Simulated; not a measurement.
Crystal: NbB2.

```
CELL_PARAMETERS angstrom
3.08600 0.00000 0.00000
-1.54300 2.67255 0.00000
0.00000 0.00000 3.30600
ATOMIC_POSITIONS crystal
Nb 0.00000 0.00000 0.00000
B 0.66667 0.33333 0.50000
B 0.33333 0.66667 0.50000
```

Base run:

| Quantity | Value |
| --- | --- |
| Program | unnamed code |
| Functional | PBEsol |
| Potentials or basis | built-in PAW |
| Cutoff | 420 eV (not typed: the program's choice for these potentials) |
| k mesh | 10 × 10 × 8 |
| Occupations | fermi-dirac, width 0.05 eV |
| Spin | no spin polarisation |
| Hubbard terms | Nb d U = 6 eV |

Its results: band gap on the k mesh none (metal or under the smearing width); pressure 2.4 GPa.

After a change of settings the same cell gave: band gap on the k mesh none (metal or under the smearing width); pressure 1.4 GPa. Which change was it?
A. hubbard terms from Nb d U = 6 eV to Nb d U = 3 eV
B. hubbard terms from Nb d U = 6 eV to none; hubbard projectors from ortho-atomic (the default) to none
C. hubbard terms from Nb d U = 6 eV to Nb d U = 8 eV

A.

Caveats: U without spin polarisation on a metal has little footing; the PAW data sets come from PBE, with cores solved anew for the run's functional, which leaves a small shift of forces and pressure; the U is typed as a test and isn't derived for this compound.

Wall-clock times with 3 atoms in the input: PBEsol band structure, 1.1 s; PBEsol+U band structure (7 runs), 1.6 to 1.9 s each. They ran on 2 threads of Intel Xeon 6975P-C (Granite Rapids). The times give a sense of scale, and aren't a controlled comparison. The hosts were shared, so the times are rough. The program was a development build.
